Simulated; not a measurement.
An input (plane waves, PAW) for BiAu2 that has something wrong with it:

```yaml
crystal:
  lattice:
    - [0.0, 4.0420662563, 4.0420662563]
    - [4.0420662563, 0.0, 4.0420662563]
    - [4.0420662563, 4.0420662563, 0.0]
  atoms:
    - { symbol: Bi, position: [0.5, 0.5, 0.5] }
    - { symbol: Bi, position: [0.75, 0.75, 0.75] }
    - { symbol: Au, position: [0.125, 0.125, 0.125] }
    - { symbol: Au, position: [0.625, 0.125, 0.125] }
    - { symbol: Au, position: [0.125, 0.125, 0.625] }
    - { symbol: Au, position: [0.125, 0.625, 0.125] }
basis:
  ecutwfc: 420
  ecutrho_ratio: 4
kpoints:
  mp_grid: { grid: [6, 6, 6] }
hamiltonian:
  xc: pbe
scf:
  occupations: { method: gaussian, width: 0.05 }
  mixing_beta: 400
  max_iter: 80
output:
  forces: true
  stress: true
```

Launched as:
```sh
dft run input.yaml --threads 4 --pin off --max-ram 7168MiB --backend cpu --events-out ev --progress --plain --runs-dir out
```

Problem. What is wrong with it?

Solution. A keyword of another program. Against the sound input: scf.mixing_beta: 400 (the cap on iterations is only a precaution).

What the program printed:

```
Error: YAML parse error: error: line 22 column 3: unknown field `mixing_beta`, expected one of max_iter, algorithm, n_extra_bands, self_checks, convergence, lower_state_search, omitted_lower_state_checks, lower_solution_reach, mixing, occupations, eigensolver, initial_density, exx
  --> <input>:22:3
   |
```

The input was refused before any iteration. It ran for 0.02 s on 4 threads of Arm Neoverse V2 (shared host), peak memory 0.021 GiB. The run before the change (PBE, 420 eV, 6×6×6 mesh) gave:

```tsv
run	P (GPa)	gap on the mesh (eV)	cell moment (μB)	largest force component (eV/Å)
sound	0.0	metal	–	0.000
```

The chain of runs began from a cell as deposited in COD, expanded in volume.
